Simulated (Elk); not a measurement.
Here is an Elk 11.2.3 (patched build) calculation.

elk.in

```
tasks
  0
  21

xctype
  100 208 12

rgkmax
  8.0

gmaxvr
  14.0

lmaxapw
  10

lmaxo
  10

nrmtscf
  1.5

nempty
  8

epsengy
  1e-05

maxscl
  120

stype
  3

swidth
  0.001837466

mixtype
  1

beta0
  0.15

metagga
  .true.

plot1d
  3 80
  0.0 0.0 0.0
  0.5 0.0 0.0
  0.5 0.1770083925 -0.1770083925

sppath
  './'

avec
  4.14416939130 2.39263731357 19.21032587430
  -4.14416939130 2.39263731357 19.21032587430
  0.00000000000 -4.78527462734 19.21032587430

atoms
  2
  'Bi.in'
  2
  0.6000000000 0.6000000000 0.6000000000   0.000 0.000 0.000
  0.4000000000 0.4000000000 0.4000000000   0.000 0.000 0.000
  'Te.in'
  3
  0.7905000000 0.7905000000 0.7905000000   0.000 0.000 0.000
  0.2095000000 0.2095000000 0.2095000000   0.000 0.000 0.000
  0.0000000000 0.0000000000 0.0000000000   0.000 0.000 0.000

ngridk
  7 7 7
```

The input Bi.in:

```
 'Bi'                                       : spsymb
 'bismuth'                                  : spname
  -83.0000                                  : spzn
   380947.9285                              : spmass
  0.219529E-06    2.8000    49.7254    700    : rminsp, rmt, rmaxsp, nrmt
  24                                        : nstsp
   1   0   1   2.00000  T                   : nsp, lsp, ksp, occsp, spcore
   2   0   1   2.00000  T
   2   1   1   2.00000  T
   2   1   2   4.00000  T
   3   0   1   2.00000  T
   3   1   1   2.00000  T
   3   1   2   4.00000  T
   3   2   2   4.00000  T
   3   2   3   6.00000  T
   4   0   1   2.00000  T
   4   1   1   2.00000  T
   4   1   2   4.00000  T
   4   2   2   4.00000  T
   4   2   3   6.00000  T
   4   3   3   6.00000  T
   4   3   4   8.00000  T
   5   0   1   2.00000  T
   5   1   1   2.00000  T
   5   1   2   4.00000  T
   5   2   2   4.00000  F
   5   2   3   6.00000  F
   6   0   1   2.00000  F
   6   1   1   1.00000  F
   6   1   2   2.00000  F
   1                                        : apword
    0.1500   0  F                           : apwe0, apwdm, apwve
   0                                        : nlx
   5                                        : nlorb
   0   2                                    : lorbl, lorbord
    0.1500   0  F                           : lorbe0, lorbdm, lorbve
    0.1500   1  F
   1   2                                    : lorbl, lorbord
    0.1500   0  F                           : lorbe0, lorbdm, lorbve
    0.1500   1  F
   2   2                                    : lorbl, lorbord
    0.1500   0  F                           : lorbe0, lorbdm, lorbve
    0.1500   1  F
   2   2                                    : lorbl, lorbord
    0.1500   0  F                           : lorbe0, lorbdm, lorbve
   -0.9498   0  T
   0   2                                    : lorbl, lorbord
    0.1500   0  F                           : lorbe0, lorbdm, lorbve
   -0.5393   0  T
```

File Te.in:

```
 'Te'                                       : spsymb
 'tellurium'                                : spname
  -52.0000                                  : spzn
   232600.5708                              : spmass
  0.277350E-06    2.6000    40.9670    600    : rminsp, rmt, rmaxsp, nrmt
  17                                        : nstsp
   1   0   1   2.00000  T                   : nsp, lsp, ksp, occsp, spcore
   2   0   1   2.00000  T
   2   1   1   2.00000  T
   2   1   2   4.00000  T
   3   0   1   2.00000  T
   3   1   1   2.00000  T
   3   1   2   4.00000  T
   3   2   2   4.00000  T
   3   2   3   6.00000  T
   4   0   1   2.00000  T
   4   1   1   2.00000  T
   4   1   2   4.00000  T
   4   2   2   4.00000  F
   4   2   3   6.00000  F
   5   0   1   2.00000  F
   5   1   1   2.00000  F
   5   1   2   2.00000  F
   1                                        : apword
    0.1500   0  F                           : apwe0, apwdm, apwve
   0                                        : nlx
   5                                        : nlorb
   0   2                                    : lorbl, lorbord
    0.1500   0  F                           : lorbe0, lorbdm, lorbve
    0.1500   1  F
   1   2                                    : lorbl, lorbord
    0.1500   0  F                           : lorbe0, lorbdm, lorbve
    0.1500   1  F
   2   2                                    : lorbl, lorbord
    0.1500   0  F                           : lorbe0, lorbdm, lorbve
    0.1500   1  F
   2   2                                    : lorbl, lorbord
    0.1500   0  F                           : lorbe0, lorbdm, lorbve
   -1.5022   0  T
   0   2                                    : lorbl, lorbord
    0.1500   0  F                           : lorbe0, lorbdm, lorbve
   -0.5594   0  T
```

Potentials or basis: APW+lo.

The run is started by

```console
$ OMP_NUM_THREADS=8 elk
```

Task: Predict the band gap on the k mesh.

Result: 0.56 eV, direct.

Task: What does it give for the band gap along the path?

Result: 0.56 eV, direct.

Levels at the corners of the path, in eV from the valence-band top:
```
point  band 35  band 36  band 37  band 38  band 39  band 40  band 41  band 42  band 43  band 44
    Γ    -1.83    -1.83    -1.01    -1.01     0.00     0.56     0.71     0.71     2.10     2.18
    L    -3.22    -2.98    -2.42    -1.06    -0.54     0.77     1.13     2.82     2.96     3.57
   B1    -3.45    -2.58    -1.98    -1.06    -0.83     1.35     1.53     2.59     3.31     4.28
```

Caveat: this is a model potential without an energy functional, so only levels have meaning; spin-orbit coupling is left out, which as a rule narrows the gap of such compounds by several tenths of an eV; some core charge leaks from the spheres.

**What was measured.**

From “Vacancy and Antisite-Induced Ferromagnetism in Liquid-Phase Exfoliated Bi2Te3”, 2024, arxiv:2412.10539, for a bulk crystal of Bi2Te3: band gap 0.17 eV.

Measured gap of Bi2Te3: 0.17 eV (quoted in “Vacancy and Antisite-Induced Ferromagnetism in Liquid-Phase Exfoliated Bi2Te3”, 2024, arxiv:2412.10539). This calculation gives 0.56 eV (+0.39 eV). Spin-orbit coupling on Bi, Te is left out. The value is that of TB-mBJ, without temperature or zero-point motion.

Timing: the TB-mBJ band structure behind this (5 atoms in its input) took 19 min of wall time on 8 threads of Intel Xeon 6975P-C (Granite Rapids). The host was shared with other jobs.
